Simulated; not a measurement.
## Sb2S3 — Sb-123 nuclear quadrupole resonance

Cell: a Materials Project structure (computed, not necessarily an observed phase), taken as it stands.

Space group Pnma (No. 62); a = 11.8001, b = 3.8447, c = 11.3671 Å.

```csv
site,Wyckoff,site symmetry,x,y,z
Sb1,4c,.m.,0.8574,0.7500,0.4656
Sb5,4c,.m.,0.9669,0.2500,0.1731
S9,4c,.m.,0.8759,0.7500,0.0615
S13,4c,.m.,0.0485,0.7500,0.3792
S17,4c,.m.,0.3002,0.2500,0.1885
```

One atom of each set is listed.

Method: Kohn–Sham DFT, r2SCAN, plane waves and PAW, scalar-relativistic, 500 eV cutoff, Γ-centred 3×7×3 k-points, Fermi–Dirac smearing 0.02 eV.

Sb-123: I = 7/2, Q = -692.0 mb (year-2017 value). Static lattice, zero field.

Sites with a gradient: Sb1 (4 atoms; 3 S at 2.46–2.69 Å; also 2 S at 2.84 Å); Sb5 (4 atoms; 3 S at 2.52–2.54 Å; also 3 S at 3.18–3.25 Å).

**Question.** The simulated spectrum has lines at 26.3, 30.3, 43.9, 52.0, 68.2, 78.2 MHz. Sort them into the sets that belong together, and say which site each set most likely comes from.

**Answer.** For I = 7/2 and η = 0 the lines are |C_Q|/14 times 1, 2 and 3; η shifts the lowest up most. Sb1: 26.3, 52.0, 78.2 MHz (|C_Q| = 365 MHz, η = 0.05). Sb5: 30.3, 43.9, 68.2 MHz (|C_Q| = 322 MHz, η = 0.32).

The sites follow from the calculation. At Sb5 V_zz stands upright on the plane through its three neighbours (within 12°). At Sb1 V_zz points along its shortest bond, to S (within 12°). Like point charges on the first shell alone (each adding as 1/d³) would give the same order.

Without spin–orbit coupling (the program notes it for Sb) the gradients can shift by some per cent, and by up to a factor of two, as the program warns. With these PAW files V_zz is typically within 2 to 3 % of all-electron values, but misses above 10 % occur on Sb.

A run of the calculation behind this (20 atoms in its input) needed 2.7 min on one thread of Arm Neoverse V2. The command was `dft run input.yaml --threads 1 --pin off --max-ram 2560MiB --backend cpu --events-out ev --progress --plain --runs-dir out`. The host was shared, and the program was a development build.
